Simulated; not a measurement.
# FeO: the effect of functional

Crystal: FeO.

```
Fe O
1.0
     2.68236   -1.52443    0.00000
     2.68236    1.52443    0.00000
    -0.23431    0.00000    5.26945
Fe O
2 2
Direct
  0.00000 0.00000 0.50000
  0.00000 0.00000 0.00000
  0.33547 0.33547 0.74430
  0.66453 0.66453 0.25570
```

The cell comes from a database or a generator and needn't be the stable form of this composition.

Alike in all runs:

* Program: an electronic-structure code
* Task: band structure
* Potentials or basis: all-electron LAPW, scalar-relativistic
* Cutoff: 319 eV (chosen from the basis error)
* Basis error allowed: 0.002 eV/atom
* k mesh: 10 × 10 × 5
* Occupations: fermi-dirac, width 0.05 eV
* Spin: collinear spin, ferromagnetic start
* Starting moments: [3.0, 3.0, 0.0, 0.0] μB

Task: One run gave: pressure -27.6 GPa; moment 0.05 μB. Which functional did it use?
A. LDA
B. r2SCAN
C. PBEsol

Result: A.

```csv
functional,pressure (GPa),moment (μB)
PBEsol,-20.8,0.06
LDA,-27.6,0.05
r2SCAN,-13.7,8.00
```

Caveats: the starting moments weren't kept (some runs); only a ferromagnetic start was run, and an antiferromagnetic order may lie lower in energy (some runs).

Wall times with 4 atoms in the input: LDA band structure, 56 s; PBEsol band structure, 58 s; r2SCAN band structure, 3.6 min. They ran on 4 threads of Arm Neoverse V2. This isn't a like-for-like benchmark. The hosts were shared, and the program was a development build.
